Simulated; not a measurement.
**Computed properties of Te$_{2}$Pd**

```yaml
crystal:
  lattice:
    - [4.07009, 0.00000, 0.00000]
    - [-2.03504, 3.52480, 0.00000]
    - [0.00000, 0.00000, 5.23308]
  atoms:
    - { symbol: Te, position: [0.33333, 0.66667, 0.26109] }
    - { symbol: Te, position: [0.66667, 0.33333, 0.73891] }
    - { symbol: Pd, position: [0.00000, 0.00000, 0.00000] }
```

Atoms are numbered in the order listed.

The cell is the one relaxed in the Materials Project (mp-782), not relaxed further here; entries there can be hypothetical.

Spin polarisation is left out, and whether a magnetic state lies lower isn't shown here.

Spin–orbit coupling is left out, though it moves levels of the heavy atoms by tenths of an eV or more.

Levels of theory: DFT, PBE, all-electron LAPW, scalar-relativistic; DFT, PBE, PAW with the program's default frozen-core files, scalar-relativistic.

For LAPW: a Γ-centred 12×12×8 k mesh, Fermi–Dirac smearing of 0.05 eV, basis error target 1 meV/atom, no spin polarisation. PAW takes a cutoff of 420 eV at this cell. The runs share mesh, smearing and spin set-up. Values come from LAPW unless marked.

| Item | Value |
| --- | --- |
| Pressure at this cell | 13.1 kbar |
| Band gap | none: bands cross the Fermi level, a metal |
| Stress xx, yy, zz (compression positive) | 1.58, 1.58, 0.78 GPa |
| Largest force | 0.00258 Ha/bohr on Te1 |
| Density of states at the Fermi level (0.2 eV bin) | 1.34 states/eV per cell |
| Löwdin charges (with 0.29 e of the cell spilling out of the atomic basis, so their sizes and signs hang on that basis) | Te1 -0.26, Pd3 0.81 e |
| Bader charges (from the PAW run) | Te1 +0.11, Pd3 -0.21 e |
| Volume per atom | 25.03 Å³ |

Timing: of two timed runs behind this (inputs of 3 atoms), the shorter took 38 s of wall time and the longer 1.7 min, on one thread (processor not recorded). Launch command: `dft run input.yaml --threads 1 --pin off --max-ram 3072MiB --backend cpu --events-out ev --progress --plain --runs-dir out`. The program was a development build.
